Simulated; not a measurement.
# Ba3B2O6: field gradients at two levels of theory

Cell: a computed structure from the Materials Project (it need not be an observed phase).

Space group R-3c:H (No. 167); a = 9.5748, c = 13.5267 Å, γ = 120.00°.

```
site  Wyckoff  site symmetry       x       y       z
  Ba      18e             .2  0.6816  0.6667  0.4167
   B      12c             3.  0.0000  0.0000  0.8860
   O      36f              1  0.4763  0.6614  0.5531
```

One atom of each set is listed; the run and its k-mesh use a cell of 22 atoms with edges of 7.13, 7.13, 7.13 Å.

First run. The numbers come from a DFT calculation (PBE, plane waves and PAW, scalar-relativistic, 420 eV cutoff, Γ-centred 3×3×3 k-points, Fermi–Dirac smearing 0.02 eV).

| site | V_zz (10²¹ V/m²) | η |
| --- | --- | --- |
| Ba | 14.71 | 0.05 |
| B | 2.51 | 0.00 |
| O | -5.13 | 0.87 |

Second run. The same atoms and settings, except that spin–orbit coupling is included (fully relativistic PAW files).

**Question.** Given the first result, estimate the second.

**Answer.** 

```json
{"site": "Ba", "V_zz": "14.76", "η": "0.05", "change of V_zz": "+0.05"}
{"site": "B", "V_zz": "2.51", "η": "0.00", "change of V_zz": "0.00"}
{"site": "O", "V_zz": "-5.13", "η": "0.87", "change of V_zz": "0.00"}
```

The largest change of V_zz is on Ba, from 14.71 to 14.76.

The largest force is 0.3 eV/Å, so the atoms aren't at the calculated equilibrium and relaxing them would move these values.

Of two timed runs behind this (inputs of 22 atoms), the shorter took 26 s of wall time and the longer 4.6 min, on one thread of Arm Neoverse V1. Launch command: `dft run input.yaml --threads 1 --pin off --max-ram 2560MiB --backend cpu --events-out ev --progress --plain --runs-dir out`. The hosts were shared, and the program was a development build.
